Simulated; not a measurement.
**Na3N: why energy differences converge before total energies**

Theory: DFT PBEsol, scalar-relativistic, plane waves, PAW.

```xyz
4
Lattice="4.7250 0.0000 0.0000 0.0000 4.7250 0.0000 0.0000 0.0000 4.7250" Properties=species:S:1:pos:R:3 pbc="T T T"
Na    2.3625    0.0000    0.0000
Na    0.0000    2.3625    0.0000
Na    0.0000    0.0000    2.3625
N     0.0000    0.0000    0.0000
```

```
Γ-centred k-mesh : 10×10×10
occupation rule  : Gaussian smearing, 0.1 eV
spin treatment   : unpolarised
```

A second cell has all atoms moved and the lattice slightly strained:

```yaml
crystal:
  lattice:
    - [4.80483, 0.06929, 0.01451]
    - [0.06929, 4.74514, 0.01032]
    - [0.01451, 0.01032, 4.68391]
  atoms:
    - { symbol: Na, position: [0.50801, 0.97702, 0.96424] }
    - { symbol: Na, position: [0.95113, 0.50597, 0.97560] }
    - { symbol: Na, position: [0.03969, 0.00316, 0.50033] }
    - { symbol: N, position: [0.98454, 0.99076, 0.01192] }
```

It ran on a 6×6×6 mesh, another than the first cell's, which shifts the difference by nearly the same amount at every cutoff. Both were run at several values of the cutoff; energies per atom at zero smearing, errors against the largest value (420 eV), which isn't proved converged itself.

```tsv
cutoff	error, first cell (meV)	error, second cell (meV)
250 eV	564.38	563.00
300 eV	99.11	99.21
350 eV	15.89	15.97
```

Q: At the largest value the second cell lies 34.11 meV/atom above the first. What is the error of that difference at each value, and where does each quantity come within 1 meV/atom?

A: The error of the difference is the second cell's error less the first's:
```json
{"cutoff": "250 eV", "difference (meV)": "32.74", "its error (meV)": "-1.38"}
{"cutoff": "300 eV", "difference (meV)": "34.22", "its error (meV)": "0.11"}
{"cutoff": "350 eV", "difference (meV)": "34.19", "its error (meV)": "0.08"}
```

No value below the largest brings the first cell's total energy within 1 meV/atom, while the difference is there from 300 eV on. Most of the error cancels, by a factor of about 410 in the median. A missing short wave mostly misdescribes the region near each nucleus, which both cells share; what doesn't cancel comes largely from the change of volume and bonding.

Run times: 8 timed runs behind this (PBEsol single point; inputs of 4 atoms) needed 0.86 to 4.4 s of wall time each (median 2 s), on 2 threads (processor not recorded). The program was a development build.
